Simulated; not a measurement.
**MgCl2**

Computed with an electronic-structure code (plane waves, PAW, 420 eV cutoff): PBEsol, scalar-relativistic, no spin polarisation, 10×10×6 k-mesh, Gaussian smearing of 0.05 eV. The datasets are the program's generated set soft_2.

```
CELL_PARAMETERS angstrom
3.61991 0.00000 0.00000
-1.80995 3.13493 0.00000
0.00000 0.00000 6.32350
ATOMIC_POSITIONS crystal
Mg 0.00000 0.00000 0.00000
Cl 0.33333 0.66667 0.21674
Cl 0.66667 0.33333 0.78326
```

The chain of runs began from a cell as deposited in COD, expanded in volume. The relaxation kept the space group but changed the cell's proportions, one axis by 5 % at equal volume, so the results may not describe the measured structure. The database's entry of this formula in the relaxed cell's space group, P-3m1, has axes of 3.641 × 3.641 × 5.927 Å and 22.68 Å³/atom (1982), the relaxed one 3.620 × 3.620 × 6.323 Å and 23.92.

The cell above was scaled in volume, and shape and atoms were relaxed at each volume within its symmetry. Energies are counted from the cell above.

Cell and atoms are those of this level's equilibrium.

| V (Å³/atom) | ΔE (meV/atom) | P (GPa) | gap on the mesh (eV) |
| --- | --- | --- | --- |
| 22.96 | 0.6 | 0.22 | 5.56 |
| 23.44 | 0.1 | 0.08 | 5.60 |
| 23.92 | 0.0 | 0.01 | 5.63 |
| 24.40 | 0.0 | -0.06 | 5.66 |
| 24.88 | 0.2 | -0.08 | 5.70 |

Can a bulk modulus be trusted from these points?

No. The energies are smooth (scatter 0.00 meV/atom), but the fit's B0′ of 29.9 is out of the usual range: the curve is too flat or too lopsided over this range, as for soft or weakly bound crystals, and a third-order form can't fix it.

The fit puts its minimum at 24.03 Å³/atom, 0.5 % over the cell above, so zero pressure fixes the volume only loosely here.

Semilocal functionals underestimate band gaps, commonly by a third or more. The structure is built of weakly bound layers, and this functional has no dispersion term, so their spacing and all that hangs on it (volume, the soft elastic constants, low modes, dielectric constants) are poorly given.

Wall time of the runs with 3 atoms in the input, where recorded: PBEsol single point, 9.6 s; PBEsol fixed-volume relaxation (4 runs), 10 to 11 s each. They ran on 4 threads (processor not recorded). Launch command: `dft run input.yaml --threads 4 --pin off --max-ram 4096MiB --backend cpu --events-out ev --progress --plain --runs-dir out`. This isn't a like-for-like benchmark. The program was a development build.
